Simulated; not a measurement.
NbRh$_{3}$: do energies and stresses tell the same story?

All numbers below come from DFT r2SCAN, scalar-relativistic, plane waves, PAW.

Plane waves to 500 eV, a k mesh through Γ of 12×12×12 on the computed 4-atom cell and Gaussian smearing (0.10 eV); no spin polarisation.

Relaxed cell: Pm-3m, a = 3.866 Å, b = 3.866 Å, c = 3.866 Å, α = 90.00°, β = 90.00°, γ = 90.00°, 4 atoms in the primitive cell. Whether it is the stable form of this composition wasn't checked.

Energies at zero smearing and pressures from the stress tensor, at volumes with shape and atoms relaxed:
```csv
V (Å³/atom),E − E(first) (meV/atom),P (GPa)
13.584,0.00,19.55
14.017,-38.05,8.91
14.451,-49.68,-0.03
14.884,-39.09,-7.56
15.318,-9.81,-13.87
```

Task: Check P = −dE/dV between neighbouring volumes, and get the bulk modulus from the pressures alone.

Result: With 1 eV/Å³ = 160.2 GPa:
```csv
middle V (Å³/atom),−ΔE/ΔV (GPa),mean P (GPa)
13.801,14.064,14.232
14.234,4.298,4.440
14.668,-3.916,-3.795
15.101,-10.819,-10.714
```

The two differ by 0.17 GPa at most. The mean of two end pressures misses the average over a step by about ΔV² P″/12, up to 0.15 GPa here; with that taken off 0.02 GPa remains. Around V = 14.451 Å³/atom, the two neighbours give B = −V ΔP/ΔV = 14.451 × 16.47 / 0.867 = 274.5 GPa, against B0 = 273.2 GPa from the Birch–Murnaghan fit of the energies.

Cost: 6 runs of about 3.8 core-minutes in all, on Intel Xeon Platinum 8559C (Emerald Rapids) (shared hosts).